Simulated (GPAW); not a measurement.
The system is ZrS2.

```
CELL_PARAMETERS angstrom
3.69138 0.00000 0.00000
-1.84569 3.19683 0.00000
0.00000 0.00000 6.04108
ATOMIC_POSITIONS crystal
Zr 0.00000 0.00000 0.00000
S 0.33333 0.66667 0.23791
S 0.66667 0.33333 0.76209
```

The cell is a database's computed one.

```yaml
Program: GPAW 26.7.0
Task: relaxation of cell and atoms
Functional: OLYP
Potentials_or_basis: PAW data sets generated in the run's folder for this functional
Cutoff: 600 eV
Basis: pw
k_mesh: 6 × 6 × 3
Occupations: fermi-dirac, width 0.05 eV
Spin: no spin polarisation
```

At the start: pressure 1.2 GPa; volume 23.76 Å³/atom.

Problem. How do energy, volume and symmetry change on relaxing?

Solution. Over 10 steps the energy falls by 57.0 meV/atom and the volume is 32.05 Å³/atom (+34.9 %); space group P-3m1 (No. 164, to 0.05 Å).

Step by step:
```tsv
step	energy change (eV)	largest force (eV/Å)	pressure (GPa)	volume (Å³)
1	0.0000	0.2416	1.25	71.29
2	-0.0037	0.2348	1.20	71.48
3	-0.0889	0.0615	-0.21	79.45
4	-0.0954	0.1082	-0.35	81.05
5	-0.1065	0.1505	-0.47	83.38
6	-0.1262	0.1707	-0.52	86.89
7	-0.1537	0.1207	-0.40	91.34
8	-0.1691	0.0076	-0.22	94.71
9	-0.1707	0.0182	-0.10	95.85
10	-0.1709	0.0087	-0.03	96.16
```

Final structure:
```yaml
crystal:
  lattice:
    - [3.70928, 0.00000, 0.00000]
    - [-1.85464, 3.21233, 0.00000]
    - [0.00000, 0.00000, 8.07025]
  atoms:
    - { symbol: Zr, position: [0.00000, 0.00000, 0.00000] }
    - { symbol: S, position: [0.33333, 0.66667, 0.17706] }
    - { symbol: S, position: [0.66667, 0.33333, 0.82294] }
```

Caveat: the real-space grid changes only in steps as the cell moves; the volume moved by over 15 % at a fixed basis, so the end points are rough; this functional lacks dispersion, which binds the layers, so the pressure and a relaxed spacing across them are unreliable, and here the layers came unbound.

Run time: the OLYP cell relaxation behind this (3 atoms in its input) took 3.2 min of wall time on one thread of Intel Xeon Platinum 8488C (Sapphire Rapids). The host was shared, so the time is rough.
